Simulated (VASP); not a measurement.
# GaAs (P6_3mc) in VASP: a series of runs

The runs below take GaAs through dielectric tensor, phonons, with PBEsol, LDA.

Program: VASP 6.6.1. These are calculated values, not measurements. Logs are shortened: lines on timing, memory, paths and dates and some standing lists are left out, and cuts for length are marked.

### Step 1. The structure

Symmetry: P6_3mc, No. 186, hexagonal system. Conventional cell: a = 3.991 Å, b = 3.991 Å, c = 6.580 Å, α = 90.00°, β = 90.00°, γ = 120.00°. Around Ga (site symmetry 3m) lie 4 As at 2.45 to 2.46 Å. As (site symmetry 3m) is surrounded by 4 Ga at 2.45 to 2.46 Å.

Measurements of this composition are mostly on another form, of space group No. 216.

### Step 2. Dielectric tensor, PBEsol

INCAR reads:

```
SYSTEM = GaAs
  PREC = Accurate
  ENCUT = 600
  EDIFF = 1E-8
  ISMEAR = 0
  SIGMA = 0.03
  LREAL = .False.
  LASPH = .True.
  NELM = 80
  ALGO = Normal
  ISIF = 2
  LWAVE = .False.
  LCHARG = .False.
  GGA = PS
  LEPSILON = .True.
  KPAR = 2
```

KPOINTS reads:

```
Automatic mesh
0
Gamma
  15 15 7
  0 0 0
```

POSCAR reads:

```
GaAs                                    
1.0
    3.9909371739     -0.0000000000      0.0000000000
   -1.9954685870      3.4562529776     -0.0000000000
    0.0000000000      0.0000000000      6.5798743279
  Ga              As            
     2     2
Direct
     0.3333333300000021    0.6666666699999979    0.0000186551987946
     0.6666666699999979    0.3333333300000021    0.5000186551987946
     0.3333333300000021    0.6666666699999979    0.3739813448012077
     0.6666666699999979    0.3333333300000021    0.8739813448012077
```

Potentials or basis: VASP PAW PBE potentials, release 64 (Ga_d, As).

Command:

```sh
$ cat potpaw_PBE.64/Ga_d/POTCAR potpaw_PBE.64/As/POTCAR > POTCAR
$ mpirun -np 2 vasp_std > vasp.out
```

OUTCAR:

```text
SYSTEM = GaAs
   PREC = Accurate
   ENCUT = 600
   EDIFF = 1E-8
   ISMEAR = 0
   LREAL = .False.
   LASPH = .True.
   NELM = 80
   ISIF = 2
   GGA = PS
   LEPSILON = .True.

 ion  position               nearest neighbor table
   1  0.333  0.667  0.000-   4 2.45   4 2.45   4 2.45   3 2.46
   2  0.667  0.333  0.500-   3 2.45   3 2.45   3 2.45   4 2.46
   3  0.333  0.667  0.374-   2 2.45   2 2.45   2 2.45   1 2.46
   4  0.667  0.333  0.874-   1 2.45   1 2.45   1 2.45   2 2.46

  LATTYP: Found a hexagonal cell.
 ALAT       =     3.9909371739
 C/A-ratio  =     1.6487040615

  Lattice vectors:

 A1 = (   3.9909371739,   0.0000000000,   0.0000000000)
 A2 = (  -1.9954685870,   3.4562529776,   0.0000000000)
 A3 = (   0.0000000000,   0.0000000000,   6.5798743279)

Analysis of symmetry for initial positions (statically):
=====================================================================
 Subroutine PRICEL returns:
 Original cell was already a primitive cell.

 Routine SETGRP: Setting up the symmetry group for a
 hexagonal supercell.

 Subroutine GETGRP returns: Found 12 space group operations
 (whereof  6 operations were pure point group operations)
 out of a pool of 24 trial point group operations.

The static configuration has the point symmetry C_3v.
 The point group associated with its full space group is C_6v.

Analysis of symmetry for dynamics (positions and initial velocities):
=====================================================================
 Subroutine PRICEL returns:
 Original cell was already a primitive cell.

 Routine SETGRP: Setting up the symmetry group for a
 hexagonal supercell.

 Subroutine GETGRP returns: Found 12 space group operations
 (whereof  6 operations were pure point group operations)
 out of a pool of 24 trial point group operations.

The dynamic configuration has the point symmetry C_3v.
 The point group associated with its full space group is C_6v.

 Subroutine INISYM returns: Found 12 space group operations
 (whereof  6 operations are pure point group operations),
 and found     1 'primitive' translations

----------------------------------------------------------------------------------------

                                     Primitive cell

  volume of cell :      90.7607

  direct lattice vectors                    reciprocal lattice vectors
     3.990937174  0.000000000  0.000000000     0.250567713  0.144665336  0.000000000
    -1.995468587  3.456252978  0.000000000     0.000000000  0.289330673  0.000000000
     0.000000000  0.000000000  6.579874328     0.000000000  0.000000000  0.151978587

  length of vectors
     3.990937174  3.990937174  6.579874328     0.289330673  0.289330673  0.151978587

  position of ions in fractional coordinates (direct lattice)
     0.333333330  0.666666670  0.000018655
     0.666666670  0.333333330  0.500018655
     0.333333330  0.666666670  0.373981345
     0.666666670  0.333333330  0.873981345

  ion indices of the primitive-cell ions
   primitive index   ion index
                 1           1
                 2           2
                 3           3
                 4           4

----------------------------------------------------------------------------------------

 KPOINTS: Automatic mesh

Automatic generation of k-mesh.
 Grid dimensions read from file:
 generate k-points for:   15   15    7

 Generating k-lattice:
[... 85 lines left out ...]
  Thomas-Fermi vector in A             =   2.338615
   LORBIT       =      0    0 simple, 1 ext, 2 COOP (PROOUT), +10 PAW based schemes
   GGA     = PS    functional components
   LHFCALC =     F    Hartree Fock is set to
   AEXX    =    0.0000 exact exchange contribution
   IVDW    =     0    specifies the selected vdW correction
   LEPSILON=     T    determine dielectric tensor
   LRPA    =     F    only Hartree local field effects (RPA)
 non-spin polarized calculation
 Gauss-broadening in eV      SIGMA  =   0.03
  energy-cutoff  :      600.00
  volume of cell :       90.76
 maximum number of plane-waves:      3053
 NGX is ok and might be reduce to    32
   NGX = 15   NGY = 15   NGZ = 27

--------------------------------------- Ionic step        1  -------------------------------------------

 number of electron      35.9999994 magnetization

 E-fermi :   4.0142     XC(G=0):  -9.7471

 val. band max:        3.8612996396   @ k =   0.0000   0.0000   0.0000
 cond. band min:       4.2885625930   @ k =   0.0000   0.0000   0.0000
 fundamental gap:      0.4272629534
 Fermi energy:         4.0142116518

 k-point     1 :       0.0000    0.0000    0.0000
  band No.  band energies     occupation
      1     -11.0894      2.00000
      2     -11.0097      2.00000
      3     -11.0066      2.00000
      4     -11.0066      2.00000
      5     -10.9941      2.00000
      6     -10.9941      2.00000
[... 589 lines left out ...]
     21       7.7793      0.00000
     22       9.4098      0.00000

 [... further k-points ...]

  FORCE on cell =-STRESS in cart. coord.  units (eV):
  Direction    XX          YY          ZZ          XY          YZ          ZX
  --------------------------------------------------------------------------------------
  -------------------------------------------------------------------------------------
  Total       -0.0012572     -0.0012572      0.0014614      0.0000000      0.0000000      0.0000000
  in kB       -0.0221936     -0.0221936      0.0257986      0.0000000      0.0000000      0.0000000
  external PRESSURE =      -0.0061962 kB  Pullay stress =       0.0000000 kB

 VOLUME and BASIS-vectors are now :
 -----------------------------------------------------------------------------
  energy-cutoff  :      600.00
  volume of cell :       90.76
      direct lattice vectors                 reciprocal lattice vectors
     3.990937174  0.000000000  0.000000000     0.250567713  0.144665336  0.000000000
    -1.995468587  3.456252978  0.000000000     0.000000000  0.289330673  0.000000000
     0.000000000  0.000000000  6.579874328     0.000000000  0.000000000  0.151978587

 POSITION                                       TOTAL-FORCE (eV/Angst)
 -----------------------------------------------------------------------------------
     -0.00000      2.30417      0.00012         0.000000     -0.000000     -0.000534
      1.99547      1.15208      3.29006        -0.000000      0.000000     -0.000534
     -0.00000      2.30417      2.46075         0.000000     -0.000000      0.000534
      1.99547      1.15208      5.75069        -0.000000      0.000000      0.000534
 -----------------------------------------------------------------------------------
    total drift:                               -0.000009      0.000005      0.000489

  FREE ENERGIE OF THE ION-ELECTRON SYSTEM (eV)
  ---------------------------------------------------
  free  energy   TOTEN  =       -18.1418286865 eV

  energy  without entropy=      -18.1418286865  energy(sigma->0) =      -18.14182869

 HEAD OF MICROSCOPIC STATIC DIELECTRIC TENSOR (INDEPENDENT PARTICLE, excluding Hartree and local field effects)
 ------------------------------------------------------
          17.058978    -0.000000     0.000000
          -0.000000    17.058978     0.000000
           0.000000     0.000000    15.387753
 ------------------------------------------------------

 Free energy of the ion-electron system (eV)
  ---------------------------------------------------
  ---------------------------------------------------
  free energy    TOTEN  =        -4.08998537 eV

  energy without entropy =       -4.08998537

------------------------ aborting loop because EDIFF is reached ----------------------------------------

--------------------------------------- Ionic step        2  -------------------------------------------

------------------------ aborting loop because EDIFF is reached ----------------------------------------

--------------------------------------- Ionic step        3  -------------------------------------------

 Free energy of the ion-electron system (eV)
  ---------------------------------------------------
  ---------------------------------------------------
  free energy    TOTEN  =        -3.66673308 eV

  energy without entropy =       -3.66673308

------------------------ aborting loop because EDIFF is reached ----------------------------------------

 PIEZOELECTRIC TENSOR FIELD DIRECTION 3  (e Angst)
 -----------------------------------------------------------------------------
     2.42968 -0.00000  0.00000           (  0.02266 -0.00000  0.00000)
    -0.00000  2.42968  0.00000           ( -0.00000  0.02266  0.00000)
     0.00000  0.00000 -5.33275           (  0.00000  0.00000 -0.04045)

 PIEZOELECTRIC TENSOR FIELD DIRECTION 3  (C/m^2)
 -----------------------------------------------------------------------------
     0.42891 -0.00000  0.00000
    -0.00000  0.42891  0.00000
     0.00000  0.00000 -0.94138

 MACROSCOPIC STATIC DIELECTRIC TENSOR (including local field effects in DFT)
 ------------------------------------------------------
          16.410964    -0.000000     0.000000
          -0.000000    16.410964     0.000000
           0.000000     0.000000    14.722258
 ------------------------------------------------------

 PIEZOELECTRIC TENSOR (including local field effects)  for field in x, y, z        (e  Angst)
          XX          YY          ZZ          XY          YZ          ZX
  --------------------------------------------------------------------------------
  x     0.00000    -0.00000    -0.00000    -0.00000    -0.00000     2.49438
  y     0.00000    -0.00000     0.00000     0.00000     2.49437    -0.00000
  z     2.42968     2.42968    -5.33275    -0.00000     0.00000     0.00000

 PIEZOELECTRIC TENSOR (including local field effects)  for field in x, y, z        (C/m^2)
          XX          YY          ZZ          XY          YZ          ZX
  --------------------------------------------------------------------------------
  x     0.00000    -0.00000    -0.00000    -0.00000    -0.00000     0.44033
  y     0.00000    -0.00000     0.00000     0.00000     0.44033    -0.00000
  z     0.42891     0.42891    -0.94138    -0.00000     0.00000     0.00000

 BORN EFFECTIVE CHARGES (including local field effects) (in |e|, cummulative output)
 ---------------------------------------------------------------------------------
 ion    1
    1     1.96780    -0.00000     0.00000
    2    -0.00000     1.96780     0.00000
    3    -0.00000     0.00000     2.18953
 ion    2
    1     1.96780    -0.00000     0.00000
    2    -0.00000     1.96780     0.00000
    3     0.00000    -0.00000     2.18953
 ion    3
    1    -1.96780     0.00000     0.00000
    2     0.00000    -1.96780     0.00000
    3    -0.00000     0.00000    -2.18953
 ion    4
    1    -1.96780     0.00000     0.00000
    2     0.00000    -1.96780     0.00000
    3     0.00000    -0.00000    -2.18953
```

It took 18 min on 2 MPI ranks of Intel Xeon 6975P-C (Granite Rapids), shared host; peak memory 2 GiB.

Results:

```yaml
Band_gap_on_the_k_mesh: 0.43 eV, direct
Electronic_dielectric_tensor_diagonal: 16.41, 16.41, 14.72
Born_charges_mean_of_the_diagonal: Ga +2.04; As -2.04 e
```

Electronic dielectric tensor:
```
16.41  0.00  0.00
 0.00 16.41  0.00
 0.00  0.00 14.72
```

Born effective charge tensors (e):
atom 1, Ga
```
1.97 0.00 0.00
0.00 1.97 0.00
0.00 0.00 2.19
```
atom 2, Ga
```
1.97 0.00 0.00
0.00 1.97 0.00
0.00 0.00 2.19
```
atom 3, As
```
-1.97  0.00  0.00
 0.00 -1.97  0.00
 0.00  0.00 -2.19
```
atom 4, As
```
-1.97  0.00  0.00
 0.00 -1.97  0.00
 0.00  0.00 -2.19
```

Caveat: the gap is small at this level, which inflates the dielectric constant; the PAW data sets were made with another functional, which shifts forces and pressure a little; an odd mesh through Γ misses points on the zone boundary, where band edges often lie.

(Part 1 of 2 ends here.)
